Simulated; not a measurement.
**Which state of NaRhO2 comes out lowest in this cell?**

The cell (8 atoms) is NaRhO2 as an experimental structure (space group R-3m, primitive cell doubled). Source: COD entry 1540092; the sample's temperature and pressure aren't taken into account, and it need not be the stable phase.

```
CELL_PARAMETERS angstrom
-1.54855 0.89406 -10.35166
1.54855 -0.89406 -5.17583
-1.54855 -2.68217 0.00000
ATOMIC_POSITIONS crystal
Na 0.00000 0.00000 0.00000
Na 0.50000 0.00000 0.50000
O 0.76600 0.76600 0.00000
O 0.26600 0.76600 0.50000
O 0.73400 0.23400 0.50000
O 0.23400 0.23400 0.00000
Rh 0.00000 0.50000 0.50000
Rh 0.50000 0.50000 0.00000
```

Site labels below count the atoms in this order, from 1.

Method: DFT, r2SCAN, PAW, plane waves, scalar-relativistic in a development build ahead of 0.2.0.

| Setting | Value |
| --- | --- |
| Plane-wave cutoff | 500 eV |
| k-point mesh | 3×5×5 (Γ-centred) |
| Occupations | Fermi–Dirac smearing, 0.1 eV |
| Valence electrons | 76 |

Gaps of semilocal functionals run low against measured ones.

Orders that need a larger cell or non-collinear spins weren't tried.

Predict the lowest-energy solution among 5 converged runs.

Non-magnetic, a gap of 1.79 eV on the k-mesh.

Which atoms feel the largest force in the lowest state, and how large is it?

O3, O4, O5, O6: 0.06 eV/Å.

Timing: the run behind this (8 atoms in its input) needed 35 s of wall time on 2 threads of Intel Xeon Platinum 8375C (Ice Lake), with a peak memory of 0.9 GiB. Launch command: `dft run input.yaml --threads 2 --pin off --max-ram 5120MiB --backend cpu --events-out ev --progress --plain --runs-dir out`. The host was shared with other jobs.
